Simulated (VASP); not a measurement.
# Mg2Ge (Fm-3m) in VASP: further runs

The runs below take Mg2Ge through single point, relaxation of cell and atoms, with PBEsol+D3(BJ).

Everything below comes from runs of VASP 6.6.1. Logs are shortened: lines on timing, memory, paths and dates and some standing lists are left out, and cuts for length are marked.

## (1) The cell of the first run

It takes space group Fm-3m (No. 225, cubic). The conventional cell has a = 6.279 Å, b = 6.279 Å, c = 6.279 Å, α = 90.00°, β = 90.00°, γ = 90.00°. Mg (site symmetry -43m) has 4 Ge at 2.72 Å and 6 Mg at 3.14 Å within 3.6 Å. Ge (site symmetry m-3m) has 8 Mg at 2.72 Å within 3.6 Å.

## (2) Single point, PBEsol+D3(BJ)

INCAR reads:

```
SYSTEM = Mg2Ge
PREC = Accurate
ENCUT = 600
EDIFF = 1E-6
ISMEAR = 0
SIGMA = 0.01
LREAL = .FALSE.
LASPH = .TRUE.
NELM = 120
ALGO = Normal
ISIF = 2
LWAVE = .FALSE.
LCHARG = .TRUE.
GGA = PS
IVDW = 12
LELF = .TRUE.
LVHAR = .TRUE.
NBANDS = 16
GGA_COMPAT = .FALSE.
```

KPOINTS reads:

```
Automatic mesh
0
G
  8 8 8
  0 0 0
```

POSCAR reads:

```
Mg2Ge
1.0
    0.0000000000      3.1393953744      3.1393953744
    3.1393953744      0.0000000000      3.1393953744
    3.1393953744      3.1393953744      0.0000000000
Mg Ge
2 1
Direct
    0.2500000000      0.2500000000      0.2500000000
    0.7500000000      0.7500000000      0.7500000000
    0.0000000000      0.0000000000      0.0000000000
```

Potentials or basis: VASP PAW PBE potentials, release 64 (Mg, Ge_d).

Command:

```
$ cat potpaw_PBE.64/Mg/POTCAR potpaw_PBE.64/Ge_d/POTCAR > POTCAR
$ mpirun -np 1 vasp_std > vasp.out
```

OUTCAR:

```text
SYSTEM = Mg2Ge
   PREC = Accurate
   ENCUT = 600
   EDIFF = 1E-6
   ISMEAR = 0
   LREAL = .FALSE.
   LASPH = .TRUE.
   NELM = 120
   ISIF = 2
   GGA = PS
   IVDW = 12
 IVDW          = 12

 ion  position               nearest neighbor table
   1  0.250  0.250  0.250-   3 2.72   3 2.72   3 2.72   3 2.72   2 3.14   2 3.14   2 3.14   2 3.14
                             2 3.14   2 3.14
   2  0.750  0.750  0.750-   3 2.72   3 2.72   3 2.72   3 2.72   1 3.14   1 3.14   1 3.14   1 3.14
                             1 3.14   1 3.14
   3  0.000  0.000  0.000-   2 2.72   1 2.72   2 2.72   1 2.72   2 2.72   2 2.72   1 2.72   1 2.72

  LATTYP: Found a face centered cubic cell.
 ALAT       =     6.2787907488

  Lattice vectors:

 A1 = (   0.0000000000,   3.1393953744,   3.1393953744)
 A2 = (   3.1393953744,   0.0000000000,   3.1393953744)
 A3 = (   3.1393953744,   3.1393953744,   0.0000000000)

Analysis of symmetry for initial positions (statically):
=====================================================================
 Subroutine PRICEL returns:
 Original cell was already a primitive cell.

 Routine SETGRP: Setting up the symmetry group for a
 face centered cubic supercell.

 Subroutine GETGRP returns: Found 48 space group operations
 (whereof 48 operations were pure point group operations)
 out of a pool of 48 trial point group operations.

The static configuration has the point symmetry O_h .

Analysis of symmetry for dynamics (positions and initial velocities):
=====================================================================
 Subroutine PRICEL returns:
 Original cell was already a primitive cell.

 Routine SETGRP: Setting up the symmetry group for a
 face centered cubic supercell.

 Subroutine GETGRP returns: Found 48 space group operations
 (whereof 48 operations were pure point group operations)
 out of a pool of 48 trial point group operations.

The dynamic configuration has the point symmetry O_h .

 Subroutine INISYM returns: Found 48 space group operations
 (whereof 48 operations are pure point group operations),
 and found     1 'primitive' translations

----------------------------------------------------------------------------------------

                                     Primitive cell

  volume of cell :      61.8825

  direct lattice vectors                    reciprocal lattice vectors
     0.000000000  3.139395374  3.139395374    -0.159266336  0.159266336  0.159266336
     3.139395374  0.000000000  3.139395374     0.159266336 -0.159266336  0.159266336
     3.139395374  3.139395374  0.000000000     0.159266336  0.159266336 -0.159266336

  length of vectors
     4.439775516  4.439775516  4.439775516     0.275857387  0.275857387  0.275857387

  position of ions in fractional coordinates (direct lattice)
     0.250000000  0.250000000  0.250000000
     0.750000000  0.750000000  0.750000000
     0.000000000  0.000000000  0.000000000

  ion indices of the primitive-cell ions
   primitive index   ion index
                 1           1
                 2           2
                 3           3

----------------------------------------------------------------------------------------

 KPOINTS: Automatic mesh

Automatic generation of k-mesh.
 Grid dimensions read from file:
 generate k-points for:    8    8    8

 Generating k-lattice:

  Cartesian coordinates                     Fractional coordinates (reciprocal lattice)
    -0.019908292  0.019908292  0.019908292     0.125000000  0.000000000  0.000000000
     0.019908292 -0.019908292  0.019908292     0.000000000  0.125000000  0.000000000
     0.019908292  0.019908292 -0.019908292     0.000000000  0.000000000  0.125000000

  Length of vectors
     0.034482173  0.034482173  0.034482173

  Shift w.r.t. Gamma in fractional coordinates (k-lattice)
     0.000000000  0.000000000  0.000000000

 Subroutine IBZKPT returns following result:
 ===========================================

 Found     29 irreducible k-points:

 Following reciprocal coordinates:
            Coordinates               Weight
  0.000000  0.000000  0.000000      1.000000
  0.125000  0.000000  0.000000      8.000000
  0.250000  0.000000  0.000000      8.000000
  0.375000  0.000000  0.000000      8.000000
  0.500000  0.000000  0.000000      4.000000
  0.125000  0.125000  0.000000      6.000000
[... 16 lines left out ...]
  0.500000  0.250000  0.125000     48.000000
 -0.375000  0.250000  0.125000     24.000000
 [... further k-points ...]
   k-points           NKPTS =     29   k-points in BZ     NKDIM =     29   number of bands    NBANDS=     16
   number of dos      NEDOS =    301   number of ions     NIONS =      3
   total plane-waves  NPLWV =  46656
   dimension x,y,z NGX =    36 NGY =   36 NGZ =   36
   dimension x,y,z NGXF=    72 NGYF=   72 NGZF=   72
   ions per type =               2   1
   NGX,Y,Z   is equivalent  to a cutoff of  13.48, 13.48, 13.48 a.u.
   NGXF,Y,Z  is equivalent  to a cutoff of  26.96, 26.96, 26.96 a.u.
 SYSTEM =  Mg2Ge
   PREC   = accura    normal or accurate (medium, high low for compatibility)
   ISTART =      0    job   : 0-new  1-cont  2-samecut
   ICHARG =      2    charge: 1-file 2-atom 10-const
   ISPIN  =      1    spin polarized calculation?
   LNONCOLLINEAR =      F non collinear calculations
   LSORBIT =      F    spin-orbit coupling
   LASPH  =      T    aspherical Exc in radial PAW
   ENCUT  =  600.0 eV  44.10 Ry    6.64 a.u.   8.87  8.87  8.87*2*pi/ulx,y,z
   NELM   =    120;   NELMIN=  2; NELMDL= -5     # of ELM steps
   EDIFF  = 0.1E-05   stopping-criterion for ELM
   LREAL  =      F    real-space projection
   EDIFFG = 0.1E-04   stopping-criterion for IOM
   NSW    =      0    number of steps for IOM
   IBRION =     -1    ionic relax: 0-MD 1-quasi-New 2-CG
   NFREE  =      0    steps in history (QN), initial steepest desc. (CG)
   ISIF   =      2    stress and relaxation
   ISYM   =      2    0-nonsym 1-usesym 2-fastsym
   POTIM  = 0.5000    time-step for ionic-motion
   TEBEG  =    0.0;   TEEND  =   0.0 temperature during run
   PSTRESS=    0.0 pullay stress
   NELECT =      18.0000    total number of electrons
   NUPDOWN=      -1.0000    fix difference up-down
   EMIN   =  10.00;   EMAX   =-10.00  energy-range for DOS
   EFERMI =   0.00;   METHOD = LEGACY
   ISMEAR =     0;   SIGMA  =   0.01  broadening in eV -4-tet -1-fermi 0-gaus
   EFERMI_NEDOS =   21; number of points for ismear=-14 and -15
   IALGO  =     38    algorithm
   IMIX   =      4    mixing-type and parameters
     AMIX     =   0.40;   BMIX     =  1.00
     AMIX_MAG =   1.60;   BMIX_MAG =  1.00
  volume/ion in A,a.u.               =      20.63       139.20
  Fermi-wavevector in a.u.,A,eV,Ry     =   1.084700  2.049786 16.008263  1.176574
  Thomas-Fermi vector in A             =   2.220796
   LORBIT       =      0    0 simple, 1 ext, 2 COOP (PROOUT), +10 PAW based schemes
   GGA     = PS    functional components
   LHFCALC =     F    Hartree Fock is set to
   AEXX    =    0.0000 exact exchange contribution
   IVDW    =    12    specifies the selected vdW correction
   LEPSILON=     F    determine dielectric tensor
   LRPA    =     F    only Hartree local field effects (RPA)
 non-spin polarized calculation
 Gauss-broadening in eV      SIGMA  =   0.01
  energy-cutoff  :      600.00
  volume of cell :       61.88
 maximum number of plane-waves:      2120
   NGX = 17   NGY = 17   NGZ = 17

 number of electron      17.9999989 magnetization

 Free energy of the ion-electron system (eV)
  ---------------------------------------------------
  ext. energy  EPLUGINS =         0.00000000
  ---------------------------------------------------
  free energy    TOTEN  =        -9.22513041 eV

  energy without entropy =       -9.22512947  energy(sigma->0) =       -9.22512994

 E-fermi :   3.7658     XC(G=0):  -9.3719

 val. band max:        3.7451736412   @ k =   0.0000   0.0000   0.0000
 cond. band min:       3.7864401243   @ k =   0.5000   0.5000   0.0000
 fundamental gap:      0.0412664832
 Fermi energy:         3.7658067506

 k-point     1 :       0.0000    0.0000    0.0000
  band No.  band energies     occupation
      1     -19.8718      2.00000
      2     -19.8718      2.00000
      3     -19.8718      2.00000
      4     -19.8510      2.00000
      5     -19.8510      2.00000
      6      -6.2276      2.00000
[... 8 lines left out ...]
     15       9.9488      0.00000
     16      10.3924      0.00000

 k-point     2 :       0.1250    0.0000    0.0000
  band No.  band energies     occupation
      1     -19.8718      2.00000
      2     -19.8716      2.00000
      3     -19.8716      2.00000
      4     -19.8510      2.00000
      5     -19.8510      2.00000
      6      -6.0909      2.00000
[... 8 lines left out ...]
     15       9.1334      0.00000
     16      10.4658      0.00000

 k-point     3 :       0.2500    0.0000    0.0000
  band No.  band energies     occupation
      1     -19.8717      2.00000
      2     -19.8711      2.00000
      3     -19.8711      2.00000
      4     -19.8509      2.00000
      5     -19.8509      2.00000
      6      -5.7070      2.00000
[... 8 lines left out ...]
     15       9.1250      0.00000
     16       9.8899      0.00000

 k-point     4 :       0.3750    0.0000    0.0000
  band No.  band energies     occupation
      1     -19.8716      2.00000
      2     -19.8707      2.00000
      3     -19.8707      2.00000
      4     -19.8508      2.00000
      5     -19.8508      2.00000
      6      -5.1948      2.00000
[... 8 lines left out ...]
     15      10.4534      0.00000
     16      11.1439      0.00000
[... 324 lines left out ...]
 k-point    22 :       0.3750    0.2500    0.1250
  band No.  band energies     occupation
      1     -19.8721      2.00000
      2     -19.8706      2.00000
      3     -19.8705      2.00000
      4     -19.8512      2.00000
      5     -19.8504      2.00000
      6      -5.3849      2.00000
[... 8 lines left out ...]
     15      11.7230      0.00000
     16      12.1931      0.00000

 k-point    23 :       0.5000    0.2500    0.1250
  band No.  band energies     occupation
      1     -19.8717      2.00000
      2     -19.8706      2.00000
      3     -19.8700      2.00000
      4     -19.8511      2.00000
      5     -19.8504      2.00000
      6      -4.9219      2.00000
[... 8 lines left out ...]
     15      11.5987      0.00000
     16      12.2359      0.00000

 k-point    24 :      -0.3750    0.2500    0.1250
  band No.  band energies     occupation
      1     -19.8713      2.00000
      2     -19.8708      2.00000
      3     -19.8698      2.00000
      4     -19.8510      2.00000
      5     -19.8505      2.00000
      6      -4.6734      2.00000
[... 8 lines left out ...]
     15      11.3629      0.00000
     16      12.7427      0.00000

 [... further k-points ...]

------------------------ aborting loop because EDIFF is reached ----------------------------------------

 Edisp (eV)   -0.88103

 E8    (eV) :    -0.5870

  FORCE on cell =-STRESS in cart. coord.  units (eV):
  Direction    XX          YY          ZZ          XY          YZ          ZX
  --------------------------------------------------------------------------------------
  -------------------------------------------------------------------------------------
  Total      -0.02681    -0.02681    -0.02681    -0.00000    -0.00000    -0.00000
  in kB      -0.69421    -0.69421    -0.69421    -0.00000    -0.00000    -0.00000
  external pressure =       -0.69 kB  Pullay stress =        0.00 kB

 VOLUME and BASIS-vectors are now :
 -----------------------------------------------------------------------------
  energy-cutoff  :      600.00
  volume of cell :       61.88
      direct lattice vectors                 reciprocal lattice vectors
     0.000000000  3.139395374  3.139395374    -0.159266336  0.159266336  0.159266336
     3.139395374  0.000000000  3.139395374     0.159266336 -0.159266336  0.159266336
     3.139395374  3.139395374  0.000000000     0.159266336  0.159266336 -0.159266336

 POSITION                                       TOTAL-FORCE (eV/Angst)
 -----------------------------------------------------------------------------------
      1.56970      1.56970      1.56970        -0.000000     -0.000000     -0.000000
      4.70909      4.70909      4.70909         0.000000      0.000000      0.000000
      0.00000      0.00000      0.00000        -0.000000     -0.000000     -0.000000
 -----------------------------------------------------------------------------------
    total drift:                               -0.000000      0.000000      0.000000

  FREE ENERGIE OF THE ION-ELECTRON SYSTEM (eV)
  ---------------------------------------------------
  free  energy   TOTEN  =       -10.1061629468 eV

  energy  without entropy=      -10.1061620106  energy(sigma->0) =      -10.10616248
```

Run time: 15 s. Hardware: 1 thread of Intel Xeon 6975P-C (Granite Rapids), shared host; peak memory 0.22 GiB.

What came out:

```
Free energy                : -10.1062 eV
Pressure                   : -0.1 GPa
Band gap on the k mesh     : 0.04 eV, indirect (least direct gap 1.27 eV)
Dispersion energy per atom : -0.294 eV
```

Caveat: the PAW data sets were made with another functional, which shifts forces and pressure a little.

## (3) Relaxation of cell and atoms, PBEsol+D3(BJ)

This run uses another cell than the first one, of 21.62 Å³/atom, 1.048 times its volume.

INCAR reads:

```
SYSTEM = Mg2Ge
PREC = Accurate
ENCUT = 600
EDIFF = 1E-7
ISMEAR = 0
SIGMA = 0.01
LREAL = .False.
LASPH = .True.
NELM = 120
ALGO = Normal
ISIF = 3
LWAVE = .False.
LCHARG = .False.
GGA = PS
IVDW = 12
IBRION = 2
NSW = 80
EDIFFG = -0.005
GGA_COMPAT = .False.
NELMIN = 4
```

KPOINTS reads:

```
Automatic mesh
0
Gamma
  8 8 8
  0 0 0
```

POSCAR reads:

```
Mg2Ge
1.0
    0.0000000000      3.1890000000      3.1890000000
    3.1890000000      0.0000000000      3.1890000000
    3.1890000000      3.1890000000      0.0000000000
Mg Ge
2 1
Direct
    0.2500000000      0.2500000000      0.2500000000
    0.7500000000      0.7500000000      0.7500000000
    0.0000000000      0.0000000000      0.0000000000
```

Potentials or basis: VASP PAW PBE potentials, release 64 (Mg, Ge_d).

Command:

```
$ cat potpaw_PBE.64/Mg/POTCAR potpaw_PBE.64/Ge_d/POTCAR > POTCAR
$ mpirun -np 1 vasp_std > vasp.out
```

It took 29 s on 1 thread of Intel Xeon 6975P-C (Granite Rapids), shared host; peak memory 0.23 GiB.

It converged, with:

- Free energy: -10.1064 eV
- Relaxed volume: 20.61 Å³/atom
- Relaxed cell: a = 4.438 Å, b = 4.438 Å, c = 4.438 Å, α = 60.00°, β = 60.00°, γ = 60.00°
- Space group after relaxing (to 0.05 Å): Fm-3m (No. 225)
- Energy gained by relaxing: 8.4 meV/atom
- Ionic steps: 3
- Pressure after relaxing: 0.0 GPa
- Band gap on the k mesh: 0.04 eV, indirect (least direct gap 1.27 eV)
- Dispersion energy per atom: -0.294 eV

The path:
```tsv
step	energy change (eV)	largest force (eV/Å)	pressure (GPa)	volume (Å³)
1	0.0000	0.0000	-2.55	64.86
2	-0.0253	0.0000	0.13	61.68
3	-0.0253	0.0000	0.00	61.82
```

Final structure:
```cif
data_structure
_symmetry_space_group_name_H-M 'P 1'
_symmetry_Int_Tables_number 1
_cell_length_a 4.4382
_cell_length_b 4.4382
_cell_length_c 4.4382
_cell_angle_alpha 60.000
_cell_angle_beta 60.000
_cell_angle_gamma 60.000
_cell_volume 61.82
loop_
_atom_site_label
_atom_site_type_symbol
_atom_site_fract_x
_atom_site_fract_y
_atom_site_fract_z
_atom_site_occupancy
Mg1 Mg 0.25000 0.25000 0.25000 1
Mg2 Mg 0.75000 0.75000 0.75000 1
Ge1 Ge 0.00000 0.00000 0.00000 1
```

Levels at points of the mesh, in eV from the valence-band top:
| k point | band 5 | band 6 | band 7 | band 8 | band 9 | band 10 | band 11 | band 12 | band 13 |
| --- | --- | --- | --- | --- | --- | --- | --- | --- | --- |
| (0.00, 0.00, 0.00) | -23.60 | -9.98 | 0.00 | 0.00 | 0.00 | 1.27 | 2.93 | 2.93 | 2.93 |
| (0.50, 0.00, 0.00) | -23.60 | -8.66 | -5.02 | -0.75 | -0.75 | 1.22 | 2.81 | 2.81 | 4.89 |
| (0.50, 0.50, 0.00) | -23.59 | -8.16 | -4.65 | -2.08 | -2.08 | 0.04 | 0.67 | 8.16 | 8.16 |

Caveat: the PAW data sets were made with another functional, which shifts forces and pressure a little.
